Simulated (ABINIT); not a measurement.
# SiC (Moissanite 3C) (F-43m) in ABINIT: notebook, part 2 of 2

ABINIT 10.8.3 (patched build).

## Step 4: Single point, PBE

The input, run.abi:

```
# Pseudopotentials
pp_dirpath "./"
pseudos "Si.GGA_PBE-JTH.xml, C.GGA_PBE-JTH.xml"

# Structure
acell 5.8233258895 5.8233258895 5.8233258895
rprim
     0.0000000000     0.7071067812     0.7071067812
     0.7071067812     0.0000000000     0.7071067812
     0.7071067812     0.7071067812     0.0000000000
ntypat 2
znucl 14 6
natom 2
typat 1 2
xcart
     0.0000000000     0.0000000000     0.0000000000
     3.2685000000     3.2685000000     3.2685000000 Angstrom

# Plane-wave basis
ecut 20.0
pawecutdg 40.0

# k points
kptopt 1
ngkpt 6 6 6
nshiftk 1
shiftk 0.0 0.0 0.0

# Exchange and correlation
ixc 11

# Bands and occupations
nband 8
occopt 3
tsmear 0.05 eV

# SCF cycle
nstep 100
tolvrs 1.0e-9

# Output
iomode 3
prtwf 0
prtden 0
prteig 0
prtebands 0
enunit 1
```

Potentials or basis: JTH PAW PBE v2.0.

Launch:

```bash
$ abinit run.abi > log 2>&1
```

run.abo:

```text
.Version 10.8.3 of ABINIT
 Symmetries : space group F-4 3 m (#216); Bravais cF (face-center cubic)
================================================================================
 Values of the parameters that define the memory need of the present run
     intxc =       0    ionmov =       0      iscf =      17    lmnmax =       8
     lnmax =       4     mgfft =      24  mpssoang =       2    mqgrid =    3001
     natom =       2  nloc_mem =       2    nspden =       1   nspinor =       1
    nsppol =       1      nsym =      24    n1xccc =       1    ntypat =       2
    occopt =       3   xclevel =       2
       mpw =         601          nfft =       13824          nkpt =          16
 PAW method is used; the additional fine FFT grid is defined by:
   mgfftf=        36    nfftf =     46656
================================================================================
================================================================================

--------------------------------------------------------------------------------
------------- Echo of variables that govern the present computation ------------
--------------------------------------------------------------------------------
 -outvars: echo values of preprocessed input variables --------
            acell      5.8233258895E+00  5.8233258895E+00  5.8233258895E+00 Bohr
              amu      2.80855000E+01  1.20110000E+01
             ecut      2.00000000E+01 Hartree
           enunit           1
              ixc          11
         kptrlatt        6    0    0      0    6    0      0    0    6
          kptrlen      3.49399553E+01
            natom           2
[... 205 lines left out ...]
internal            : -9.74839944194578E+00
'-kT*entropy'       : -1.92920327838575E-09
total_energy_dc     : -9.74839944387499E+00
total_energy_dc_eV  : -2.65267462547389E+02
...

--- !EnergyTermsWithPAWCore
iteration_state     : {dtset: 1, }
comment             : 'Components of total free energy, including PAW core contributions'
Total energy        : -3.28154479472774E+02
Total energy DC     : -3.28154478199229E+02
Total energy (eV)   : -8.92953828928249E+03
Total energy DC (eV): -8.92953825462756E+03
...

 Cartesian components of stress tensor (hartree/bohr^3)
  sigma(1 1)= -9.59851574E-05  sigma(3 2)=  0.00000000E+00
  sigma(2 2)= -9.59851574E-05  sigma(3 1)=  0.00000000E+00
  sigma(3 3)= -9.59851574E-05  sigma(2 1)=  0.00000000E+00

-Cartesian components of stress tensor (GPa)         [Pressure=  2.8240E+00 GPa]
- sigma(1 1)= -2.82398083E+00  sigma(3 2)=  0.00000000E+00
- sigma(2 2)= -2.82398083E+00  sigma(3 1)=  0.00000000E+00
- sigma(3 3)= -2.82398083E+00  sigma(2 1)=  0.00000000E+00

== END DATASET(S) ==============================================================
================================================================================

 -outvars: echo values of variables after computation  --------
            acell      5.8233258895E+00  5.8233258895E+00  5.8233258895E+00 Bohr
           etotal     -9.7483994439E+00
            fcart     -8.1739702221E-30 -8.1739702221E-30  2.4521910666E-29
                       8.1739702221E-30  8.1739702221E-30 -2.4521910666E-29
            rprim      0.0000000000E+00  7.0710678120E-01  7.0710678120E-01
                       7.0710678120E-01  0.0000000000E+00  7.0710678120E-01
                       7.0710678120E-01  7.0710678120E-01  0.0000000000E+00
           strten     -9.5985157439E-05 -9.5985157439E-05 -9.5985157439E-05
                       0.0000000000E+00  0.0000000000E+00  0.0000000000E+00
           xangst      0.0000000000E+00  0.0000000000E+00  0.0000000000E+00
                       3.2684999978E+00  3.2684999978E+00  3.2684999978E+00
             xred      0.0000000000E+00  0.0000000000E+00  0.0000000000E+00
                       7.5000000000E-01  7.5000000000E-01  7.5000000000E-01
 Calculation completed.
```

Results:

```
Free energy                                           : -265.2675 eV
Pressure                                              : 2.8 GPa
Band gap on the k mesh                                : 1.36 eV, indirect (least direct gap 4.57 eV)
Valence electrons inside the program's atomic spheres : Si 1.69; C 2.56
```

## Step 5: The runs side by side

```tsv
level	k mesh	mesh quality	gap on the mesh (eV)	pressure (GPa)
PBEsol	4 × 4 × 4	coarse	1.19	-0.2
PBEsol	8 × 8 × 8	not flagged	1.24	-0.6
PBE	6 × 6 × 6	not flagged	1.36	2.8
```

Alike in all rows: task single point; potentials or basis JTH PAW PBE v2.0; no spin polarisation; cell as given; cutoff (eV) 544; smearing fermi-dirac 0.05 eV.

Caveats: some runs use coarse meshes; the PAW data sets were made with another functional, which shifts forces and pressure a little (some runs).

Total energies depend on the potentials used, so only differences within one code and one set of settings carry meaning.

## Step 6: Comparison with measurements

Step 3. A measured gap of SiC is 2.4 eV (indirect; quoted in “Insight into the structural, elastic and electronic properties of a new orthorhombic 6O-SiC polytype”, 2020, pmc:7200658); the calculated 1.24 eV misses it by -1.16 eV. The value is that of PBEsol on a finite k mesh, which can miss the band edges, without temperature or zero-point motion. Semilocal functionals fall short of measured gaps as a rule.

Step 4. Against the measured gap of SiC, 2.4 eV (indirect; quoted in “Insight into the structural, elastic and electronic properties of a new orthorhombic 6O-SiC polytype”, 2020, pmc:7200658), the calculated 1.36 eV is off by -1.04 eV. The value is that of PBE on a finite k mesh, which can miss the band edges, without temperature or zero-point motion. Semilocal functionals fall short of measured gaps as a rule.
